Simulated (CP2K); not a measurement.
# LaP under changes of volume

One of the cells (27.339 Å³/atom); the others are scaled copies at fixed shape and fractional positions:

```xyz
2
Lattice="4.2603 0.0000 0.0000 2.1302 3.6895 0.0000 2.1302 1.2298 3.4785" Properties=species:S:1:pos:R:3 pbc="T T T"
La    0.0000    0.0000    0.0000
P     4.2603    2.4597    1.7393
```

* Program: CP2K 2026.2
* Functional: PBEsol
* Potentials or basis: GTH_POTENTIALS La GTH-PBE-q11; POTENTIAL_UZH P GTH-PBE-q5; TZVP-MOLOPT-SR-GTH, TZVP-MOLOPT-PBE-GTH basis
* Density cutoff: 6123 eV
* k mesh: 8 × 8 × 8
* Occupations: fermi-dirac, width 0.05 eV
* Spin: no spin polarisation

```tsv
volume (Å³/atom)	energy over the lowest point (meV/atom)	pressure (GPa)
25.699	16.11	4.3
26.245	4.94	2.3
26.792	0.00	0.6
27.339	0.66	-1.0
27.886	?	?
28.432	16.55	-3.6
28.979	30.88	-4.8
```

Task: What does the run at 27.886 Å³/atom give?

Result: Energy over the lowest point 6.34 meV/atom; pressure -2.4 GPa.

Worked out: A Birch-Murnaghan fit of order 3 (a polynomial in V^(-2/3)) to the other rows has its minimum at 27.00 Å³/atom with B0 = V·E''(V) = 78 GPa and B' = 4.2. It gives 6.35 meV/atom at 27.886 Å³/atom, against the run's 6.34, and -dE/dV = -2.4 GPa, against -2.4.

Energies are extrapolated to zero smearing.

Caveats: the potentials were made for another functional, which shifts forces and pressure; the basis of atomic orbitals isn't converged, which shifts pressures, moduli and gaps.

Time and hardware: 7 timed runs behind this (PBEsol single point; inputs of 2 atoms) took 78 s to 1.7 min of wall time each (median 95 s), on one thread of Arm Neoverse V1. Launch command: `OMP_NUM_THREADS=1 cp2k.psmp -i lap_eos.inp -o lap_eos.out`. The hosts were shared with other jobs.
